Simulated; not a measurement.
ZrPbO3: moving Pb off its site

ZrPbO3, Pm-3m, a = 4.160 Å. The structure is a Materials Project entry; whether it is the stable form wasn't checked. The program: r2SCAN, PAW, 500 eV, Γ-centred 6×6×6 mesh on 5 atoms, Gaussian smearing 0.05 eV; no spin polarisation.

```
Zr Pb O
1.0
     4.15955    0.00000    0.00000
     0.00000    4.15955    0.00000
     0.00000    0.00000    4.15955
Zr Pb O
1 1 3
Direct
  0.00000 0.00000 0.00000
  0.50000 0.50000 0.50000
  0.50000 0.00000 0.00000
  0.00000 0.00000 0.50000
  0.00000 0.50000 0.00000
```

Atom 2 (Pb) moves by x along the unit vector (0.000, -0.707, -0.707), with its periodic images; all else is held. y is the free energy of the cell over the start, F the force along the path summed over the moved atoms. Symmetry makes y even in x.

| x (Å) | y (meV) | F (eV/Å) |
| --- | --- | --- |
| -0.3000 | ? | ? |
| -0.1500 | -7.81 | -0.09 |
| 0.0000 | 0.00 | 0.00 |
| 0.0375 | -0.55 | 0.03 |
| 0.0750 | -2.14 | 0.06 |
| 0.1125 | -4.64 | 0.08 |
| 0.1875 | -11.33 | 0.10 |
| 0.2250 | -14.78 | 0.09 |
| 0.2625 | -17.66 | 0.06 |

Fit y = c2 x² + c4 x⁴ to the energies of the other rows, give the force constant, and predict energy and force of the missing row.

Least squares on the rows shown. y = −391.09 x² + 1956.8 x⁴. The force constant is 2 c2 = -0.782 eV/Å², negative: the site is a maximum along this line (for all images moving together, not for a lone atom). The force −dy/dx at the missing row is -0.02 eV/Å (computed -0.02). At x = -0.3000 the fit asked for gives -19.35 meV. The run gave -19.36 meV, so the fit is 0.01 meV too high, a small miss on the scale of the series.

Spin–orbit coupling is left out, which can shift energies with elements as heavy as these.

Symmetry holds off the tilts and polar distortions that many cubic perovskites undergo.

Cost: 9 runs of about 0.83 core-minutes in all, on AMD EPYC 9R45 (Zen 5) (shared hosts).